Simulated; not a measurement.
The system is B2W.

```
W B
1.0
     3.02000    0.00000    0.00000
    -1.51000    2.61540    0.00000
     0.00000    0.00000    3.05000
W B
1 2
Direct
  0.00000 0.00000 0.00000
  0.66667 0.33333 0.50000
  0.33333 0.66667 0.50000
```

Base run:

| Quantity | Value |
| --- | --- |
| Program | unnamed code |
| Functional | PBEsol |
| Potentials or basis | JTH PAW |
| Cutoff | 1290 eV |
| Density cutoff | 5160 eV |
| k mesh | 10 × 10 × 9 |
| Occupations | fermi-dirac, width 0.05 eV |
| Spin | no spin polarisation |

Its results: band gap on the k mesh none (metal or under the smearing width); pressure 31.0 GPa.

The run is repeated on the same cell with these changes: potentials or basis from JTH PAW to built-in PAW earlier set; cutoff from 1290 eV to 760 eV; density cutoff from 5160 eV to 3040 eV; valence electrons from 20 to 34. What comes out?

Band gap on the k mesh none (metal or under the smearing width); pressure 29.7 GPa.

Caveats: the pressure on the cell as given is tens of GPa; the PAW data sets come from PBE, with cores solved anew for the run's functional, which leaves a small shift of forces and pressure (some runs).

Not every run made on this cell is shown here.

Of two timed runs behind this (PBEsol single point; inputs of 3 atoms), the shorter took 5.6 s of wall time and the longer 5.9 s, on 2 threads of Intel Xeon at 2.5 GHz (Skylake/Cascade Lake). The hosts were shared, so the times are rough. The program was a development build.
